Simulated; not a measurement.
## SnO2: Si on a Sn site

Level of theory: PBE, no spin polarisation, scalar-relativistic; plane waves to 420 eV (PAW set soft_2), k-mesh 3×3×3.

The relaxed host crystal (Kohn–Sham gap 0.68 eV):

```
Sn O
1.0
     4.82719    0.00000    0.00000
     0.00000    4.82719    0.00000
     0.00000    0.00000    3.23815
Sn O
2 4
Direct
  0.50000 0.50000 0.50000
  0.00000 0.00000 0.00000
  0.19342 0.80658 0.50000
  0.80658 0.19342 0.50000
  0.30658 0.30658 0.00000
  0.69342 0.69342 0.00000
```

Supercell of 24 atoms, rows of the matrix [[-1,1,0],[-1,-1,0],[1,0,2]] times the cell vectors; Si on a Sn site at (0.500, 0.500, 0.500) in fractions of the cell above. Atoms are relaxed at the host's cell. The cell loses 1 of its 8 Sn, so this is a heavily doped crystal.

Distances from the Si atom (Å), by shell of the perfect crystal:

```
shell  perfect crystal    relaxed, charge 0
  6 O             2.09  1.90 (1.86 to 1.99)
```

```json
{"charge": "0", "gap of the cell on the mesh (eV)": "0.32", "carriers": "none in the bands"}
```

On this mesh the host's own supercell has a gap of 0.68 eV.

Formation energy of the neutral defect: -1.30 eV, taking atoms from and to the elements' standard states (no corrections for gases), so it belongs to those chemical potentials alone.

A negative value doesn't mean that the atoms enter by themselves: with the elements as reservoirs, compounds of them would form first.

Relaxed cell at charge 0:

```
SnO2 Si_Sn charge 0
1.0
    -4.8272    4.8272    0.0000
    -4.8272   -4.8272    0.0000
     4.8272    0.0000    6.4763
Si Sn O
1 7 16
Direct
  0.6250 0.1250 0.2500
  0.8678 0.3678 0.7357
  0.1250 0.6250 0.2500
  0.3822 0.8822 0.7643
  0.0025 0.0025 0.0050
  0.2475 0.2475 0.4950
  0.5028 0.5028 0.0056
  0.7472 0.7472 0.4944
  0.9168 0.1250 0.2500
  0.1847 0.3763 0.7527
  0.4291 0.6250 0.2500
  0.6821 0.8737 0.7473
  0.3332 0.1250 0.2500
  0.5679 0.3763 0.7527
  0.8209 0.6250 0.2500
  0.0653 0.8737 0.7473
  0.5171 0.1963 0.0343
  0.7329 0.4120 0.4657
  0.9971 0.6898 0.9943
  0.2529 0.9455 0.5057
  0.5171 0.8380 0.0343
  0.7329 0.0537 0.4657
  0.9971 0.3045 0.9943
  0.2529 0.5602 0.5057
```

Caveats: semilocal functionals make gaps too small, which shifts levels too; small supercell, so energies and levels can be off by tenths of an eV; the atoms kept the symmetry of the start, so a distorted state could lie lower.

Timing: 4 of the runs behind this (inputs of 6 to 24 atoms) took 1.8 to 22 s of wall time each, on 8 threads of Arm Neoverse V2. Among them: PBE single point (24 atoms), 2.5 s; PBE cell relaxation (6 atoms), 6.4 s; PBE relaxation (24 atoms), 22 s. Launch command: `dft run input.yaml --threads 8 --pin off --max-ram 16384MiB --backend cpu --events-out ev --progress --plain --runs-dir out`. Each time covers all that its run computed. The machines were shared, and the program was a development build.
